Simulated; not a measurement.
**LiTaO3: from supercell energies to defect levels (H interstitial)**

Computed with DFT PBE, scalar-relativistic, plane waves, PAW. (420 eV cutoff, 2×2×2 k-mesh, shifted by half a step, Gaussian smearing of 0.01 eV, collinear spin in charge 0 alone)

Host crystal, relaxed:

```yaml
crystal:
  lattice:
    - [2.59569, 1.49862, 4.64047]
    - [-2.59569, 1.49862, 4.64047]
    - [0.00000, -2.99725, 4.64047]
  atoms:
    - { symbol: Li, position: [0.71808, 0.71808, 0.71808] }
    - { symbol: Li, position: [0.21808, 0.21808, 0.21808] }
    - { symbol: Ta, position: [0.00019, 0.00019, 0.00019] }
    - { symbol: Ta, position: [0.50019, 0.50019, 0.50019] }
    - { symbol: O, position: [0.77382, 0.38164, 0.13807] }
    - { symbol: O, position: [0.88164, 0.27382, 0.63807] }
    - { symbol: O, position: [0.63807, 0.88164, 0.27382] }
    - { symbol: O, position: [0.27382, 0.63807, 0.88164] }
    - { symbol: O, position: [0.38164, 0.13807, 0.77382] }
    - { symbol: O, position: [0.13807, 0.77382, 0.38164] }
```

The H interstitial was set at (0.333, 0.375, 0.375) of the host cell, in a supercell of 40 sites (433 Å³), relaxed at fixed cell in each charge q. In charge +1 some atom moved by up to 1.2 Å, so the relaxed defect can differ in kind from the start: near the site, 1 O at 1.85 Å, 1 O at 1.92 Å, 1 Ta at 1.94 Å, 1 Li at 2.00 Å, 1 O at 2.03 Å became 1 O at 1.02 Å (charge +1). The host's Kohn–Sham gap is 3.80 eV and its static dielectric constant 43.2 (mean). For each charge: the supercell's free energy over the neutral one with q electrons exchanged at the valence band top, F(q) − F(0) + qE_v; the image-charge term; and the term that aligns the potential far from the defect with the host's.

Spin-orbit coupling is left out, which matters for the bands and energies of heavy elements.

```tsv
q	F(q) − F(0) + qE_v (eV)	image charge (eV)	alignment (eV)
+1	-4.934	0.063	0.034
0	0.000	0.000	0.000
-1	2.042	0.063	-0.042
```

**Question.** Add the terms and find the levels between neighbouring charges, ε(q/q′) = [A(q′) − A(q)]/(q − q′), with and without the two corrections.

**Answer.** A(q): -4.837 eV for +1, 0.000 eV for 0, 2.064 eV for -1.
```tsv
level	corrected (eV over E_v)	uncorrected (eV)
(+1/0)	4.84	4.93
(0/-1)	2.06	2.04
```

As a check, a point charge in a simple cubic cell of this volume has q²αe²/(2εL) = 0.063 q² eV (e² = 14.40 eV Å, α = 2.837, L = 7.57 Å); the shape of the real cell and the anisotropy of ε can change it somewhat. The term grows as q², so it pushes donor levels down and acceptor levels up. The program doubts the alignment for q = +1, so levels beside it are uncertain by about that term.

**Question.** Which of these charges is lowest with the Fermi level at the valence band top, at mid-gap and at the conduction band bottom?

**Answer.** The line A(q) + qE_F that lies lowest gives the charge: +1 at E_F = 0.00 eV, +1 at E_F = 1.90 eV, -1 at E_F = 3.80 eV. The level (+1/0) lies above (0/-1), so charge 0 is never the lowest: a negative-U pattern, with a direct (+1/-1) level at 3.45 eV. (+1/0) falls outside this Kohn–Sham gap, so the change of charge isn't reached within it; the real gap is usually wider and may hold a localised level, while a level that comes from a carrier in the host's bands only marks the band edge and moves with it. Charges beyond those computed could lie lower near the band edges.

**Question.** The neutral defect forms at 2.77 eV with atoms taken from and returned to the elements. What are the formation energies at those three Fermi levels, and what share of sites would hold the defect at 1200 K with E_F at mid-gap, if the host still stood at that temperature?

**Answer.** E_f = E_f(0) + A(q) + qE_F = -2.07, -0.17, 1.04 eV. With E_f this low the dilute formula fails: the defect would form in large numbers and pin the Fermi level, or these chemical potentials lie outside the host's range of stability. This is the H-rich limit; a poorer supply of H, or a competing compound of it, raises E_f. The small cell and the narrow Kohn–Sham gap leave errors of tenths of an eV or more.

Interstitial hydrogen acts as a donor over most of the computed gap, with the negative charge state taking over only above 3.45 eV. The proton has left its starting site and bonded to oxygen at 1.02 Å, a normal hydroxyl length. Forming this strong O–H bond with an oxygen lone pair is what favours the positive state. The negative state may be a hydride held by neighbouring cations, and such opposite bonding preferences are the usual origin of negative-U behaviour in hydrogen.

The (+1/0) level at 4.84 eV lies too far above the conduction band edge to be an ordinary donor level. A hydroxyl proton with its electron in the Ta 5d conduction band should cost about the band-edge energy, so the neutral run probably stopped in a higher local minimum, with hydrogen not bonded to oxygen. A lower neutral state would bring (+1/0) down and push (0/-1) up by the same amount, weakening the apparent negative-U, but would leave the direct (+1/-1) level unchanged. The mid-gap (0/-1) value is therefore no safe guide to a thermodynamic acceptor level.

Timing: 8 of the runs behind this took 3.3 s to 4.6 min of wall time each (median 22 s), on 1 to 4 threads of Intel Xeon Platinum 8259CL (Skylake/Cascade Lake) or Intel Xeon Platinum 8488C (Sapphire Rapids), where recorded. Of these: PBE single point (40 atoms), 4.3 s on 4 threads; PBE relaxation (3 runs, 41 atoms), 2.3 to 4.6 min each on 4 threads. Launch command of the longest: `dft run input.yaml --threads 4 --pin off --max-ram 10240MiB --backend cpu --events-out ev --progress --plain --runs-dir out`. Each time covers all that its run computed. Some machines were shared, and the program was a development build.
